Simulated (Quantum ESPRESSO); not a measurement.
## TlF under changes of volume

One of the cells (22.140 Å³/atom); the others are scaled copies at fixed shape and fractional positions:

```xyz
2
Lattice="-1.9020 1.9020 3.0600 1.9020 -1.9020 3.0600 1.9020 1.9020 -3.0600" Properties=species:S:1:pos:R:3 pbc="T T T"
Tl    0.0000    0.0000    0.0000
F     0.0000    0.0000    3.0600
```

| Property | Result |
| --- | --- |
| Program | Quantum ESPRESSO 7.5 |
| Functional | PBE |
| Potentials or basis | SSSP 1.3 efficiency PBE |
| Cutoff | 748 eV |
| Density cutoff | 5987 eV |
| k mesh | 10 × 10 × 10 |
| Occupations | fermi-dirac, width 0.05 eV |
| Spin | no spin polarisation |

```csv
volume (Å³/atom),energy over the lowest point (meV/atom),pressure (GPa),gap on the mesh (eV)
20.811,?,?,?
21.254,29.68,4.0,1.90
21.697,19.22,3.0,1.98
22.140,11.29,2.2,2.05
22.583,5.60,1.4,2.12
23.025,1.92,0.7,2.18
23.468,0.00,0.1,2.24
```

Q: What does the run at 20.811 Å³/atom give?

A: Energy over the lowest point 42.96 meV/atom; pressure 5.1 GPa; gap on the mesh 1.82 eV.

Worked out: A Birch-Murnaghan fit of order 3 (a polynomial in V^(-2/3)) to the other rows has its minimum at 23.79 Å³/atom, just outside them, with B0 = V·E''(V) = 28 GPa and B' = 5.3 at fixed shape and positions, which overstates the stiffness. It gives 42.99 meV/atom at 20.811 Å³/atom, against the run's 42.96, and -dE/dV = 5.4 GPa, against 5.1. A straight line through the other rows of the gap, of slope 3.42 eV per unit of ln V (its deformation potential), extrapolates to 1.83 eV, against the run's 1.82.

Energies are extrapolated to zero smearing.

Caveats: spin-orbit coupling is left out, which as a rule narrows the gap of such compounds by several tenths of an eV.

A mesh can miss the band edges.

Cost: 7 timed runs behind this (PBE single point; inputs of 2 atoms) took 70 to 81 s of wall time each (median 80 s), on one thread of Arm Neoverse V1. Launch command: `OMP_NUM_THREADS=1 pw.x -in pw.in > pw.out`. The hosts were shared with other jobs, which can slow a run.
